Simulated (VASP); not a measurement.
A run of VASP 6.6.1 is set up as follows.

File INCAR:

```
SYSTEM = FeSb2S4
ALGO = Normal
EDIFF = 1E-7
ENCUT = 520
GGA = PS
ISIF = 2
ISMEAR = -1
ISPIN = 2
LASPH = .True.
LCHARG = .False.
LDAU = .True.
LDAUJ = 0 0 0
LDAUL = 2 -1 -1
LDAUPRINT = 1
LDAUTYPE = 2
LDAUU = 2 0 0
LEFG = .True.
LMAXMIX = 4
LORBIT = 11
LREAL = .False.
LWAVE = .False.
MAGMOM = 4 4 4 4 0 0 0 0 0 0 0 0 0 0 0 0 0 0 0 0 0 0 0 0 0 0 0 0
NELM = 120
PREC = Accurate
SIGMA = 0.02
```

KPOINTS

```
k-points
0
Gamma
  2 6 2
  0 0 0
```

File POSCAR:

```
FeSb2S4
1.0
   11.4010000000      0.0000000000      0.0000000000
    0.0000000000      3.7580000000      0.0000000000
    0.0000000000      0.0000000000     14.1480000000
Fe Sb S
4 8 16
Direct
    0.3166100000      0.2500000000      0.6651600000
    0.6833900000      0.7500000000      0.3348400000
    0.8166100000      0.2500000000      0.8348400000
    0.1833900000      0.7500000000      0.1651600000
    0.1445700000      0.2500000000      0.9370500000
    0.8554300000      0.7500000000      0.0629500000
    0.6445700000      0.2500000000      0.5629500000
    0.3554300000      0.7500000000      0.4370500000
    0.0387600000      0.7500000000      0.6144900000
    0.9612400000      0.2500000000      0.3855100000
    0.5387600000      0.7500000000      0.8855100000
    0.4612400000      0.2500000000      0.1144900000
    0.1955000000      0.7500000000      0.7298000000
    0.8045000000      0.2500000000      0.2702000000
    0.6955000000      0.7500000000      0.7702000000
    0.3045000000      0.2500000000      0.2298000000
    0.4220000000      0.2500000000      0.8158000000
    0.5780000000      0.7500000000      0.1842000000
    0.9220000000      0.2500000000      0.6842000000
    0.0780000000      0.7500000000      0.3158000000
    0.2236000000      0.2500000000      0.5055000000
    0.7764000000      0.7500000000      0.4945000000
    0.7236000000      0.2500000000      0.9945000000
    0.2764000000      0.7500000000      0.0055000000
    0.4506000000      0.7500000000      0.5954000000
    0.5494000000      0.2500000000      0.4046000000
    0.9506000000      0.7500000000      0.9046000000
    0.0494000000      0.2500000000      0.0954000000
```

Potentials or basis: VASP PAW PBE potentials, release 64 (Fe, Sb, S).

Run with:

```bash
$ cat potpaw_PBE.64/Fe/POTCAR potpaw_PBE.64/Sb/POTCAR potpaw_PBE.64/S/POTCAR > POTCAR
$ mpirun -np 1 vasp_std > vasp.out
```

Estimate the pressure.

-0.9 GPa.

What does it give for the band gap on the k mesh?

0.52 eV, indirect (least direct gap 0.57 eV).

Forces on the atoms (eV/Å):
```
Fe   0.078  0.000  0.048
Fe  -0.078  0.000 -0.048
Fe   0.078  0.000 -0.048
Fe  -0.078  0.000  0.048
Sb  -0.055  0.000 -0.247
Sb   0.055  0.000  0.247
Sb  -0.055  0.000  0.247
Sb   0.055  0.000 -0.247
Sb   0.040  0.000 -0.399
Sb  -0.040  0.000  0.399
Sb   0.040  0.000  0.399
Sb  -0.040  0.000 -0.399
S    0.353  0.000  0.106
S   -0.353  0.000 -0.106
S    0.353  0.000 -0.106
S   -0.353  0.000  0.106
S   -0.312  0.000 -0.354
S    0.312  0.000  0.354
S   -0.312  0.000  0.354
S    0.312  0.000 -0.354
S   -0.041  0.000  0.238
S    0.041  0.000 -0.238
S   -0.041  0.000 -0.238
S    0.041  0.000  0.238
S   -0.037  0.000  0.276
S    0.037  0.000 -0.276
S   -0.037  0.000 -0.276
S    0.037  0.000  0.276
```

Caveat: the PAW data sets were made with another functional, which shifts forces and pressure a little; spin-orbit coupling is left out, which moves the levels of the heavy elements; only a ferromagnetic start was run, and an antiferromagnetic order may lie lower in energy. A k mesh can miss the band edges.

Time and hardware: the VASP run behind this (28 atoms in its input) needed 64 min on one MPI rank of AMD EPYC 9R45 (Zen 5). The host was shared with other jobs.
